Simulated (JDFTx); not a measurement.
# VO2 (C2/m) in JDFTx: a series of runs

The runs below take VO2 through band structure, with PBE, PBEsol, LDA.

All numbers are computed with JDFTx 1.7.0 (patched build); they aren't measurements. Logs are shortened: lines on timing, memory, paths and dates and some standing lists are left out, and cuts for length are marked. The log counts tension as positive stress, the text compression.

## Step 1: The structure

It takes space group C2/m (No. 12, monoclinic). The conventional cell has a = 5.024 Å, b = 3.067 Å, c = 5.048 Å, α = 90.00°, β = 107.92°, γ = 90.00°. V (site symmetry 2/m) is surrounded by 6 O at 1.89 to 2.02 Å. O (site symmetry m) is surrounded by 3 V at 1.89 to 2.02 Å.

The cell comes from a database or a generator and needn't be the stable form of this composition.

## Step 2: Band structure, PBE, collinear spin, ferromagnetic start

The input, bands.in:

```
include VO2.lattice
coords-type Lattice
include VO2.ionpos

ion-species pseudo/V.upf
ion-species pseudo/O.upf
elec-cutoff 42 336
elec-ex-corr gga-PBE
elec-smearing Fermi 0.0018374661
elec-n-bands 20
spintype z-spin
initial-magnetic-moments V 2
elec-initial-magnetization 1 yes
electronic-minimize nIterations 30 energyDiffThreshold 1e-06
davidson-band-ratio 1.3
forces-output-coords Cartesian
include path.kpoints
symmetries none
fix-electron-density run.$VAR

dump-name bands.$VAR
dump End Ecomponents EigStats BandEigs Kpoints Forces
```

The input, VO2.lattice:

```
lattice \
    4.7471337545     4.7471337545    -2.9345708167 \
   -2.8980783155     2.8980783155     0.0000000000 \
    0.0000000000     0.0000000000     9.0767873239
```

The input, VO2.ionpos:

```
ion V      0.0000000000     0.0000000000     0.0000000000 1
ion O      0.2616710000     0.2616710000     0.7989200000 1
ion O      0.7383290000     0.7383290000     0.2010800000 1
```

The input, path.kpoints:

```
kpoint +0.0000000000 +0.0000000000 +0.0000000000 0.020000000000
kpoint -0.0833333333 -0.0833333333 +0.0000000000 0.020000000000
kpoint -0.1666666667 -0.1666666667 +0.0000000000 0.020000000000
kpoint -0.2500000000 -0.2500000000 +0.0000000000 0.020000000000
kpoint -0.3333333333 -0.3333333333 +0.0000000000 0.020000000000
kpoint -0.4166666667 -0.4166666667 +0.0000000000 0.020000000000
kpoint -0.5000000000 -0.5000000000 +0.0000000000 0.020000000000
kpoint -0.5322807320 -0.5322807320 +0.2108665175 0.020000000000
kpoint -0.5000000000 -0.5000000000 +0.5000000000 0.020000000000
kpoint -0.5595318651 -0.4404681349 +0.5000000000 0.020000000000
kpoint -0.6190637303 -0.3809362697 +0.5000000000 0.020000000000
kpoint -0.6785955954 -0.3214044046 +0.5000000000 0.020000000000
kpoint -0.3214044046 +0.3214044046 +0.5000000000 0.020000000000
kpoint -0.2678370038 +0.2678370038 +0.5000000000 0.020000000000
kpoint -0.2142696031 +0.2142696031 +0.5000000000 0.020000000000
kpoint -0.1607022023 +0.1607022023 +0.5000000000 0.020000000000
kpoint -0.1071348015 +0.1071348015 +0.5000000000 0.020000000000
kpoint -0.0535674008 +0.0535674008 +0.5000000000 0.020000000000
kpoint +0.0000000000 +0.0000000000 +0.5000000000 0.020000000000
kpoint -0.0779532113 -0.0779532113 +0.5481889137 0.020000000000
kpoint -0.1559064227 -0.1559064227 +0.5963778275 0.020000000000
kpoint -0.2338596340 -0.2338596340 +0.6445667412 0.020000000000
kpoint -0.3118128453 -0.3118128453 +0.6927556550 0.020000000000
kpoint -0.3897660566 -0.3897660566 +0.7409445687 0.020000000000
kpoint -0.4677192680 -0.4677192680 +0.7891334825 0.020000000000
kpoint -0.5000000000 -0.5000000000 +0.0000000000 0.020000000000
kpoint -0.5735431372 -0.4264568628 +0.0000000000 0.020000000000
kpoint -0.6470862743 -0.3529137257 +0.0000000000 0.020000000000
kpoint -0.3529137257 +0.3529137257 +0.0000000000 0.020000000000
kpoint -0.3024974791 +0.3024974791 +0.0000000000 0.020000000000
kpoint -0.2520812326 +0.2520812326 +0.0000000000 0.020000000000
kpoint -0.2016649861 +0.2016649861 +0.0000000000 0.020000000000
kpoint -0.1512487396 +0.1512487396 +0.0000000000 0.020000000000
kpoint -0.1008324930 +0.1008324930 +0.0000000000 0.020000000000
kpoint -0.0504162465 +0.0504162465 +0.0000000000 0.020000000000
kpoint +0.0000000000 +0.0000000000 +0.0000000000 0.020000000000
kpoint -0.0833333333 +0.0000000000 +0.0000000000 0.020000000000
kpoint -0.1666666667 +0.0000000000 +0.0000000000 0.020000000000
kpoint -0.2500000000 +0.0000000000 +0.0000000000 0.020000000000
kpoint -0.3333333333 +0.0000000000 +0.0000000000 0.020000000000
kpoint -0.4166666667 +0.0000000000 +0.0000000000 0.020000000000
kpoint -0.5000000000 +0.0000000000 +0.0000000000 0.020000000000
kpoint -0.5000000000 +0.0000000000 +0.5000000000 0.020000000000
kpoint -0.4285714286 +0.0000000000 +0.4285714286 0.020000000000
kpoint -0.3571428571 +0.0000000000 +0.3571428571 0.020000000000
kpoint -0.2857142857 +0.0000000000 +0.2857142857 0.020000000000
kpoint -0.2142857143 +0.0000000000 +0.2142857143 0.020000000000
kpoint -0.1428571429 +0.0000000000 +0.1428571429 0.020000000000
kpoint -0.0714285714 +0.0000000000 +0.0714285714 0.020000000000
kpoint +0.0000000000 +0.0000000000 +0.0000000000 0.020000000000
```

Potentials or basis: PseudoDojo-SR-PBE-0.5-standard.

Started as:

```bash
$ jdftx -c 1 -i bands.in -o bands.out
```

What it wrote:

```text
*************** JDFTx 1.7.0 (patched build) ***************

Input parsed successfully to the following command list (including defaults):
[... the input with its defaults ...]

---------- Initializing the Grid ----------
R =
[      4.74713      4.74713     -2.93457  ]
[     -2.89808      2.89808            0  ]
[            0            0      9.07679  ]
unit cell volume = 249.749
G =
[   0.661787   -1.08403   0.213959  ]
[   0.661787    1.08403   0.213959  ]
[         -0          0   0.692226  ]
Minimum fftbox size, Smin = [  48  48  80  ]
Chosen fftbox size, S = [  48  48  80  ]

---------- Initializing tighter grid for wavefunction operations ----------
R =
[      4.74713      4.74713     -2.93457  ]
[     -2.89808      2.89808            0  ]
[            0            0      9.07679  ]
unit cell volume = 249.749
G =
[   0.661787   -1.08403   0.213959  ]
[   0.661787    1.08403   0.213959  ]
[         -0          0   0.692226  ]
Minimum fftbox size, Smin = [  36  36  56  ]
Chosen fftbox size, S = [  36  36  56  ]

---------- Exchange Correlation functional ----------
Initalized PBE GGA exchange.
Initalized PBE GGA correlation.

---------- Setting up pseudopotentials ----------
Width of ionic core gaussian charges (only for fluid interactions / plotting) set to 0

Reading pseudopotential file 'pseudo/V.upf':
  'V' pseudopotential, 'PBE' functional
  Generated using ONCVPSP code by D. R. Hamann
  13 valence electrons, 4 orbitals, 6 projectors, 1001 radial grid points, with lMax = 2
    3S    l: 0   occupation:  2.0   eigenvalue: -2.581105
    3P    l: 1   occupation:  6.0   eigenvalue: -1.618486
    3D    l: 2   occupation:  3.0   eigenvalue: -0.189795
    4S    l: 0   occupation:  2.0   eigenvalue: -0.172804
  Core radius for overlap checks: 1.61 bohrs.

Reading pseudopotential file 'pseudo/O.upf':
  'O' pseudopotential, 'PBE' functional
  Generated using ONCVPSP code by D. R. Hamann
  6 valence electrons, 2 orbitals, 5 projectors, 936 radial grid points, with lMax = 2
    2S    l: 0   occupation:  2.0   eigenvalue: -0.880572
    2P    l: 1   occupation:  4.0   eigenvalue: -0.331869
  Core radius for overlap checks: 1.39 bohrs.

Initialized 2 species with 3 total atoms.

Folded 50 k-points by 1x1x1 to 50 k-points.

---------- Setting up k-points, bands, fillings ----------
No reducable k-points.
Computing the number of bands and number of electrons
Calculating initial fillings.
nElectrons:  25.000000   nBands: 20   nStates: 100

----- Setting up reduced wavefunction bases (one per k-point) -----
average nbasis = 3247.460 , ideal nbasis = 3246.921

---------- Setting up ewald sum ----------
Optimum gaussian width for ewald sums = 2.099569 bohr.
Real space sum over 1521 unit cells with max indices [  6  6  4  ]
Reciprocal space sum over 2873 terms with max indices [  6  6  8  ]

---------- Allocating electronic variables ----------
Reading n_up from file 'run.n_up' ... done
Reading n_dn from file 'run.n_dn' ... done
Initializing wave functions:  linear combination of atomic orbitals
Note: number of bands (20) exceeds available atomic orbitals (18)

----------- Band structure minimization -------------
Minimization will be done independently for each quantum number.

---- Minimization of quantum number:     0  [ +0.0000000 +0.0000000 +0.0000000 ]  0.020000000  spin +1 ----
BandDavidson: Iter:   0  Eband: -0.030808714725514
BandDavidson: Iter:   1  Eband: -0.043029111292092  dEband: -1.222040e-02
BandDavidson: Iter:   2  Eband: -0.045043127787706  dEband: -2.014016e-03
BandDavidson: Iter:   3  Eband: -0.045236564834055  dEband: -1.934370e-04
[... 1203 lines of inner loops ...]
BandDavidson: Iter:   6  Eband: -0.037709750754820  dEband: -1.757953e-06
BandDavidson: Iter:   7  Eband: -0.037710321522495  dEband: -5.707677e-07
BandDavidson: Converged (dEband<1.000000e-06)
	FillingsUpdate:  mu: +0.258612572  nElectrons: 25.000000  magneticMoment: [ Abs: 1.22139  Tot: +1.00000 ]
WARNING: these k-points are no uniform mesh, so that mu and the fillings of partly filled bands are only those of these points: take mu from the calculation that made the density or potential.

Dumping 'bands.eigStats' ...
	eMin: -2.155313 at state 35 ( [ +0.000000 +0.000000 +0.000000 ] spin 1 )
	HOMO: +0.267484 at state 37 ( [ -0.166667 +0.000000 +0.000000 ] spin 1 )
	mu  : +0.258613
	LUMO: +0.268404 at state 47 ( [ -0.142857 +0.000000 +0.142857 ] spin 1 )
	eMax: +0.805508 at state 72 ( [ -0.311813 -0.311813 -0.307244 ] spin -1 )
	HOMO-LUMO gap: +0.000920
	Optical gap  : +0.004094 at state 37 ( [ -0.166667 +0.000000 +0.000000 ] spin 1 )
Done!
[note: mu, HOMO and LUMO in a band run belong to the points of the path alone and aren't those of the crystal]
```

Run time: 71 s. Hardware: 1 thread of Arm Neoverse V1, shared host; peak memory 0.18 GiB.

Caveat: the k mesh is coarse (spacing up to 0.41 Å⁻¹), so the values aren't converged; the total moment is fixed, so each spin has its own Fermi level.

## Step 3: Band structure, PBEsol, collinear spin, ferromagnetic start

The input, bands.in:

```
lattice \
    2.5120750000     2.5120750000    -1.5529080000 \
   -1.5335970000     1.5335970000     0.0000000000 \
    0.0000000000     0.0000000000     4.8032290000
latt-scale 1.889726124626 1.889726124626 1.889726124626
coords-type Lattice
ion V      0.0000000000     0.0000000000     0.0000000000 1
ion O      0.2616710000     0.2616710000     0.7989200000 1
ion O      0.7383290000     0.7383290000     0.2010800000 1

ion-species pseudo/V.upf
ion-species pseudo/O.upf
elec-cutoff 42 336
elec-ex-corr gga-PBEsol
elec-smearing Fermi 0.0018374661
elec-n-bands 20
spintype z-spin
initial-magnetic-moments V 2
elec-initial-magnetization 0.99999 yes
electronic-minimize nIterations 30 energyDiffThreshold 1e-06
davidson-band-ratio 1.3
forces-output-coords Cartesian
include path.kpoints
symmetries none
fix-electron-density run.$VAR

dump-name bands.$VAR
dump End Ecomponents EigStats BandEigs Kpoints Forces
```

path.kpoints is that of step 2.

Potentials or basis: PseudoDojo-SR-PBEsol-0.4.1-standard.

Started as:

```bash
$ jdftx -c 1 -i bands.in -o bands.out
```

It took 56 s on 1 thread of Arm Neoverse V2, shared host; peak memory 0.18 GiB.

Results (log left out):

```yaml
Band_gap_along_the_path: none (metal or under the smearing width)
```

Levels at the corners of the path, in eV from the Fermi level:
Spin up:
```tsv
point	band 9	band 10	band 11	band 12	band 13	band 14	band 15	band 16	band 17
Γ	-5.79	-2.19	-2.09	-2.00	-0.66	-0.59	1.12	3.47	3.88
Y	-4.66	-3.73	-3.64	-2.61	-0.58	0.23	0.57	3.40	3.41
F	-4.74	-3.72	-3.63	-2.67	-0.52	0.24	0.57	3.32	3.38
L	-4.45	-4.14	-3.56	-2.84	-0.41	0.23	0.58	3.26	3.35
I	-5.05	-3.70	-3.68	-2.87	-0.47	0.59	0.69	2.73	3.38
I1	-5.05	-3.70	-3.68	-2.87	-0.47	0.59	0.69	2.73	3.38
Z	-5.48	-3.05	-2.23	-2.12	-0.66	-0.59	1.13	3.49	3.92
F1	-4.74	-3.72	-3.63	-2.67	-0.52	0.24	0.57	3.32	3.38
Y	-4.66	-3.73	-3.64	-2.61	-0.58	0.23	0.57	3.40	3.41
X1	-4.93	-3.72	-3.51	-3.13	-0.53	0.64	0.70	2.85	3.31
X	-4.93	-3.72	-3.51	-3.13	-0.53	0.64	0.70	2.85	3.31
Γ	-5.79	-2.19	-2.09	-2.00	-0.66	-0.59	1.12	3.47	3.88
N	-4.82	-4.12	-3.17	-2.72	-0.16	0.14	0.50	2.82	3.77
M	-4.99	-3.65	-3.25	-2.49	-0.26	0.06	0.48	2.90	3.82
Γ	-5.79	-2.19	-2.09	-2.00	-0.66	-0.59	1.12	3.47	3.88
```
Spin down:
```csv
point,band 10,band 11,band 12,band 13,band 14,band 15
Γ,-2.27,-2.15,-2.07,0.44,0.66,2.36
Y,-3.67,-3.53,-2.66,0.88,1.24,1.53
F,-3.66,-3.55,-2.71,0.94,1.25,1.52
L,-3.94,-3.59,-2.89,1.05,1.24,1.54
I,-3.64,-3.56,-2.87,0.99,1.54,1.73
I1,-3.64,-3.56,-2.87,0.99,1.54,1.73
Z,-3.11,-2.31,-2.19,0.45,0.69,2.30
F1,-3.66,-3.55,-2.71,0.94,1.25,1.52
Y,-3.67,-3.53,-2.66,0.88,1.24,1.53
X1,-3.60,-3.47,-3.11,1.00,1.51,1.72
X,-3.60,-3.47,-3.11,1.00,1.51,1.72
Γ,-2.27,-2.15,-2.07,0.44,0.66,2.36
N,-3.94,-3.21,-2.78,0.98,1.38,1.70
M,-3.46,-3.28,-2.55,0.78,1.37,1.71
Γ,-2.27,-2.15,-2.07,0.44,0.66,2.36
```

Caveat: the k mesh is coarse (spacing up to 0.41 Å⁻¹), so the values aren't converged; semilocal functionals often make such compounds metallic where correlation or magnetic order opens a gap, which also shifts bond lengths.

(Part 1 of 2 ends here.)
